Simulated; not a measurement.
ScCuO$_{2}$: input and output

input.yaml

```yaml
crystal:
  lattice:
    - [0.0, 1.83364726, 11.25266358]
    - [3.17598697, 0.0, 0.0]
    - [0.0, -1.83365714, 5.62633179]
  atoms:
    - { symbol: Sc, position: [0.0, 0.5, 0.5] }
    - { symbol: Sc, position: [0.5, 0.0, 0.5] }
    - { symbol: O, position: [0.1052, 0.0, 0.1052] }
    - { symbol: O, position: [0.6052, 0.5, 0.1052] }
    - { symbol: O, position: [0.3948, 0.5, 0.8948] }
    - { symbol: O, position: [0.8948, 0.0, 0.8948] }
    - { symbol: Cu, position: [0.0, 0.0, 0.0] }
    - { symbol: Cu, position: [0.5, 0.5, 0.0] }
  symmetry: { tolerance: 0.0003 }
kpoints:
  mp_grid: { grid: [4, 6, 7], shift: [0, 0, 0] }
  band_path:
    path:
      - [0.0, 0.0, 0.0]
      - [1.0, 0.0, 0.5]
      - [1.0, 0.63126214, 0.5]
      - [0.31563095, 0.68436956, 0.18436914]
      - [0.49999923, 0.50000032, -1.2e-07]
      - [0.0, 0.0, 0.0]
      - [0.0, 0.68436956, 0.0]
      - [0.65781548, 0.65781585, 0.34218457]
      - [0.50000077, 0.50000032, 0.50000012]
      - [0.0, 0.0, 0.0]
    npoints: 6
magnetization:
  spin_polarized: false
scf:
  occupations: { method: cold, width: 0.0707 }
  lower_state_search: "off"
  max_iter: 200
hamiltonian:
  pseudopotentials: { kind: paw }
  xc: r2scan
  hubbard: { projectors: atomic, sites: [{ species: Cu, l: d, u_eff: 6.08 }] }
basis:
  ecutwfc: 500
  fft_grid_basis: typed
output:
  forces: true
  stress: true
  eigenvalues: true
  bader: true
  populations: true
  elf: true
  write_potential: true
  volumetric_format: npy
  dos:
    e_range: [-12, 8]
    de: 0.05
    projected: { site_lists: { Cu: [Cu], O: [O], Sc: [Sc] } }
checkpoint:
  read: saved_state
```

The run starts from an earlier solution of this cell. 

Excerpt of what it printed:

```
Pseudopotentials: kind: paw
Pseudopotential: Sc, paw, valence charge 11, recommended cutoff 500 eV (meta_gga), Sc.paw
Pseudopotential: O, paw, valence charge 6, recommended cutoff 500 eV (meta_gga), O.paw
Pseudopotential: Cu, paw, valence charge 19, recommended cutoff 500 eV (meta_gga), Cu.paw
Functional definition: r2SCAN
  exchange = r2scan_x(k0 = k0, k1 = k1, a1 = a1)
  correlation = r2scan_c
Crystal: 8 atoms, lattice volume = 98.298 Å³
Basis set: ecut = 500 eV, 2517 PW (Γ), exchange–correlation on 360×96×180 points (64 copies of the dense FFT grid, shifted against one another)
Bands: 51, of which v1, the nominal top of the filled ones, is band 42 counted from 1 (41 counted from 0)
Symmetry: 8 space group operations
Space group: R-3m (ITA 166), of the structure as read, at distance tolerance 1.4e-3 Å
k-points: 60 of 168
Initial density: read from a saved state, or passed on in memory by an earlier SCF of this step, an earlier step, the calling program or the single point that the run made first
Functional: x = r2scan, c = r2scan; τ floored in thin density (d = 2e-4 eV/Å³)
Free energy (F): -19827.0692 eV
Harris-Foulkes:  -19827.0692 eV  (|F-HF|=1.64e-9)
Internal energy: -19827.0692 eV  (E = F + TS)
E sigma→0 (E₀):  -19827.0692 eV
Fermi energy:    10.7397 eV
--- Forces (eV/Å), atoms counted from 1 ---
  atom   1  Sc     0.0000     0.0000     0.0000
  atom   2  Sc     0.0000     0.0000     0.0000
  atom   3  O      0.0000     0.0000     1.2334
  atom   4  O      0.0000     0.0000     1.2334
  atom   5  O      0.0000     0.0000    -1.2334
  atom   6  O      0.0000     0.0000    -1.2334
  atom   7  Cu     0.0000     0.0000     0.0000
  atom   8  Cu     0.0000     0.0000     0.0000
--- Stress (GPa, compression-positive) ---
        2.9646       0.0000       0.0000
        0.0000       2.9621      -0.0002
        0.0000      -0.0002      13.4771
  P = ⅓ Tr σ = 6.4679 GPa (64.679 kbar)
--- Löwdin populations: 8 sites ---
  site symbol       q [e]
     0     Sc      9.7971
     1     Sc      9.7971
     2      O      6.8319
     3      O      6.8319
     4      O      6.8319
     5      O      6.8319
     6     Cu     18.4126
     7     Cu     18.4126
  spilling = 0.0030 (of n_electrons = 84.0000)
```

Origin: a database entry at a rescaled volume.

Timing: the run behind this (8 atoms in its input) took 3.6 min on one thread (processor not recorded). The program was a development build.
